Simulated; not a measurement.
## LaAs: frozen-core PAW against all-electron methods

```yaml
crystal:
  lattice:
    - [0.00000, 3.09908, 3.09908]
    - [3.09908, 0.00000, 3.09908]
    - [3.09908, 3.09908, 0.00000]
  atoms:
    - { symbol: La, position: [0.00000, 0.00000, 0.00000] }
    - { symbol: As, position: [0.50000, 0.50000, 0.50000] }
```

Atom numbers follow the list: La1, As2.

The cell is the one relaxed in the Materials Project (mp-708), not relaxed further here; entries there can be hypothetical.

Spin–orbit coupling is left out, though it moves levels of the heavy atoms by tenths of an eV or more.

Methods: DFT, PBEsol, PAW with the program's default frozen-core files, scalar-relativistic; DFT, PBEsol, all-electron PAW with datasets made for the crystal, scalar-relativistic; DFT, PBEsol, all-electron LAPW, scalar-relativistic.

For PAW: a Γ-centred 10×10×10 k mesh, Fermi–Dirac smearing of 0.05 eV, cutoff 420 eV, no spin polarisation; the PAW files were made with PBE, and the program remakes their frozen cores for this functional. The crystal-made all-electron datasets (AE datasets) take a cutoff of 300 eV at this cell. LAPW targets a basis error of 1 meV/atom. The runs share mesh, smearing and spin set-up. Plane-wave (PAW) pressures include the program's estimate of the Pulay term.

Stress and pressure are positive in compression.

Levels count from the Fermi level.

```csv
quantity,PAW,AE datasets,LAPW
pressure (GPa),-2.79,-2.77,-2.77
highest filled level at Γ (eV),-9.831,-9.832,-9.832
lowest empty level at Γ (eV),0.106,0.107,0.108
highest filled level at X (eV),-0.129,-0.131,-0.131
lowest empty level at X (eV),2.504,2.523,2.523
```

PAW's pressure differs from the LAPW value by -0.02 GPa.

Run times: 3 timed runs behind this (inputs of 2 atoms) needed 11 to 16 s of wall time each, on one thread (processor not recorded). The program was a development build.
